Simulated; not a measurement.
input.yaml

```yaml
crystal:
  lattice:
    - [3.4817843113, -4.4098602998, 0.0]
    - [3.4817843113, 4.4098602998, 0.0]
    - [0.0, 0.0, 7.415425376]
  atoms:
    - { symbol: K, position: [0.6467803178, 0.3532196822, 0.25] }
    - { symbol: K, position: [0.3532196822, 0.6467803178, 0.75] }
    - { symbol: Se, position: [0.2449010895, 0.7550989105, 0.25] }
    - { symbol: Se, position: [0.7550989105, 0.2449010895, 0.75] }
    - { symbol: Ta, position: [0.0, 0.0, 0.0] }
    - { symbol: Ta, position: [0.0, 0.0, 0.5] }
basis:
  ecutwfc: 420
kpoints:
  mp_grid: { grid: [8, 8, 6] }
hamiltonian:
  xc: pbe
scf:
  occupations: { method: gaussian, width: 0.1 }
output:
  forces: true
  stress: true
  eigenvalues: true
```

It can be run as
```bash
dft run input.yaml --threads 1 --pin off --backend cpu --events-out ev --progress --plain --runs-dir out  # memory cap (--max-ram) not shown
```

Computed with DFT PBE, scalar-relativistic, plane waves, PAW.

Abridged output:

```
Pseudopotentials: kind: paw
Pseudopotential: K, paw, valence charge 9, recommended cutoff 420 eV (normal)
Pseudopotential: Se, paw, valence charge 16, recommended cutoff 420 eV (normal)
Pseudopotential: Ta, paw, valence charge 13, recommended cutoff 420 eV (normal)
Functional definition: PBE
Crystal: 6 atoms, lattice volume = 227.716 Å³
Basis set: ecut = 420 eV, 4469 PW (Γ), exchange–correlation on 80×80×100 points (8 copies of the dense FFT grid, shifted against one another)
Bands: 46, of which v1, the nominal top of the filled ones, is band 38 counted from 1 (37 counted from 0)
Symmetry: 8 space group operations
Space group: Cmcm (ITA 63), of the structure as read, at distance tolerance 6.1e-5 Å
k-points: 84 of 384
Initial density: superposition of atomic densities (neutral atoms: chi_scale 0, normalization atom), corrected by the library's trained network
Initial wavefunctions: pseudopotential atomic-orbital guess
Functional: x = pbe(κ = 0.804, μ = 0.21951497), c = pbe(β = 0.06672455)
SCF iter   1: F=—  HF=-33872.954311 eV  |F-HF|=—  |Δ(HF+E_count)|=         —  Δρ=1.06e-2  dr2=2.77e-1  ethr=1.77e-3  ⟨swp⟩=6.0  Hψ=15440  notcnv=0
SCF iter   2: F=—  HF=-33872.958123 eV  |F-HF|=—  |Δ(HF+E_count)|=   3.81e-3  Δρ=1.18e-2  dr2=2.91e-1  ethr=3.65e-4  ⟨swp⟩=2.0  Hψ=8328  notcnv=0  defer=72
SCF iter   3: F=—  HF=-33872.909447 eV  |F-HF|=—  |Δ(HF+E_count)|=   4.87e-2  Δρ=1.95e-3  dr2=1.27e-2  ethr=3.65e-4  ⟨swp⟩=1.9  Hψ=4193  notcnv=0  defer=72
SCF iter   4: F=—  HF=-33872.909694 eV  |F-HF|=—  |Δ(HF+E_count)|=   2.47e-4  Δρ=1.21e-3  dr2=6.22e-3  ethr=1.67e-5  ⟨swp⟩=2.0  Hψ=4625  notcnv=0  defer=72
SCF iter   5: F=—  HF=-33872.908832 eV  |F-HF|=—  |Δ(HF+E_count)|=   8.61e-4  Δρ=5.26e-4  dr2=1.10e-3  ethr=8.19e-6  ⟨swp⟩=2.0  Hψ=4599  notcnv=0  defer=72
SCF iter   6: F=—  HF=-33872.908837 eV  |F-HF|=—  |Δ(HF+E_count)|=   4.60e-6  Δρ=1.32e-4  dr2=8.00e-5  ethr=1.45e-6  ⟨swp⟩=2.0  Hψ=4656  notcnv=0  defer=72
SCF iter   7: F=—  HF=-33872.908713 eV  |F-HF|=—  |Δ(HF+E_count)|=   1.24e-4  Δρ=5.54e-5  dr2=8.59e-6  ethr=1.05e-7  ⟨swp⟩=2.0  Hψ=6928  notcnv=0  defer=69
SCF iter   8: F=—  HF=-33872.908713 eV  |F-HF|=—  |Δ(HF+E_count)|=   4.71e-7  Δρ=1.78e-5  dr2=1.53e-6  ethr=1.13e-8  ⟨swp⟩=2.0  Hψ=6851  notcnv=0  defer=69
SCF iter   9: F=—  HF=-33872.908714 eV  |F-HF|=—  |Δ(HF+E_count)|=   2.53e-7  Δρ=6.15e-6  dr2=1.35e-7  ethr=2.02e-9  ⟨swp⟩=2.0  Hψ=4976  notcnv=0  defer=69
SCF iter  10: F=-33872.908714 eV  HF=-33872.908714 eV  |F-HF|=6.77e-9  |Δ(HF+E_count)|=   2.49e-8  Δρ=1.86e-6  dr2=7.36e-9  ethr=1.32e-10  ⟨swp⟩=7.8  Hψ=13218  notcnv=0
SCF 1 converged in 10 iterations: F = -33872.908714 eV  dr2 = 7.36e-9
SCF converged after 10 iterations
Free energy (F): -33872.908714 eV
Harris-Foulkes:  -33872.908714 eV  (|F-HF|=6.77e-9)
Internal energy: -33872.837042 eV  (E = F + TS)
E sigma→0 (E₀):  -33872.872878 eV
Entropy (-TS):   -0.071672 eV (-11.945 meV/atom)
Fermi energy:    5.433322 eV
--- Per-component energies (eV) ---
  E_band       = -1629.184931
  E_kinetic    = 1453.057177
  E_local      = -9323.008700  (includes V_loc(G=0)·N_el)
  E_nonlocal   = -1138.080044
  E_hartree    = 4068.028126
  E_xc         = -901.528110
  E_vxc        = -915.237718  (∫ρ·V_xc dr)
  E_paw        = -22176.949690  (= ΣΔE_a)
  E_vpaw       = 158.029708  (= ΣTr[D̂ρ^β])
  E_aug_tail   = -0.000898  (compensation charges beyond the density's cutoff)
  E_ewald      = -5854.354904
  E_smearing   = -0.071672  (= −TS)
--- Forces (eV/Å), atoms counted from 1 ---
  atom   1  K      0.00000000     0.32714913     0.00000000
  atom   2  K      0.00000000    -0.32714913     0.00000000
  atom   3  Se     0.00000000     2.38591032     0.00000000
  atom   4  Se     0.00000000    -2.38591032     0.00000000
  atom   5  Ta     0.00000000     0.00000000     0.00000000
  atom   6  Ta     0.00000000     0.00000000     0.00000000
--- Stress (GPa, compression-positive) ---
       -0.867977       0.000000       0.000000
        0.000000      -6.531508       0.000000
        0.000000       0.000000     -12.696737
  P = ⅓ Tr σ = -6.6987 GPa (-66.987 kbar)
--- Band table (eV; the first three rows and the last of 84) ---
  k-point 0: bands = ["-63.6534", "-63.6523", "-42.3147", "-42.3147", "-42.3132", "-42.3131", "-42.3087", "-42.3086", "-42.3069", "-42.3069", "-42.3043", "-42.3043", "-30.1552", "-30.1496", "-30.0789", "-30.0750", "-29.9433", "-29.8928", "-25.2226", "-25.2197", "-8.7791", "-8.7436", "-8.7324", "-8.7294", "-8.6932", "-8.6905", "-7.3608", "-7.1147", "1.3481", "1.5720", "2.5839", "2.8526", "3.0811", "3.1053", "3.4966", "4.9267", "4.9682", "5.3055", "5.3362", "5.3411", "5.9255", "6.3516", "6.5349", "6.5832", "6.9396", "7.6219"]
  k-point 1: bands = ["-63.6533", "-63.6523", "-42.3147", "-42.3147", "-42.3132", "-42.3132", "-42.3087", "-42.3086", "-42.3069", "-42.3069", "-42.3043", "-42.3043", "-30.1549", "-30.1500", "-30.0787", "-30.0753", "-29.9399", "-29.8962", "-25.2224", "-25.2199", "-8.7792", "-8.7467", "-8.7334", "-8.7289", "-8.6930", "-8.6907", "-7.3414", "-7.1284", "1.3859", "1.6123", "2.6257", "2.7816", "2.7885", "3.3767", "3.3976", "5.0235", "5.0885", "5.1321", "5.3698", "5.4574", "5.8429", "6.2300", "6.2684", "6.5272", "7.2784", "7.8132"]
  k-point 2: bands = ["-63.6531", "-63.6525", "-42.3147", "-42.3147", "-42.3132", "-42.3132", "-42.3087", "-42.3086", "-42.3069", "-42.3069", "-42.3043", "-42.3043", "-30.1538", "-30.1510", "-30.0780", "-30.0760", "-29.9307", "-29.9054", "-25.2218", "-25.2204", "-8.7772", "-8.7577", "-8.7323", "-8.7286", "-8.6925", "-8.6912", "-7.2907", "-7.1680", "1.4950", "1.6812", "2.5133", "2.6273", "2.7481", "3.1761", "3.7121", "4.6800", "5.1861", "5.3985", "5.4991", "5.6765", "5.6871", "5.8977", "6.1098", "6.3618", "7.7736", "8.0273"]
  k-point 83: bands = ["-63.6528", "-63.6528", "-42.3147", "-42.3147", "-42.3132", "-42.3132", "-42.3087", "-42.3087", "-42.3069", "-42.3069", "-42.3043", "-42.3043", "-30.1526", "-30.1526", "-30.0770", "-30.0770", "-29.9181", "-29.9181", "-25.2209", "-25.2209", "-8.7836", "-8.7836", "-8.7320", "-8.7320", "-8.6970", "-8.6970", "-7.1905", "-7.1905", "1.4655", "1.4655", "2.4445", "2.4445", "2.7888", "2.7888", "4.7194", "4.7194", "5.3734", "5.3734", "5.7479", "5.7479", "5.8172", "5.8172", "6.1575", "6.1575", "8.0420", "8.0420"]
```

The run converged.

Spin–orbit coupling is left out, which can shift energies with elements as heavy as these.

The PBE single point behind this (6 atoms in its input) needed 32 s of wall time on one thread (processor not recorded). The program was a development build.
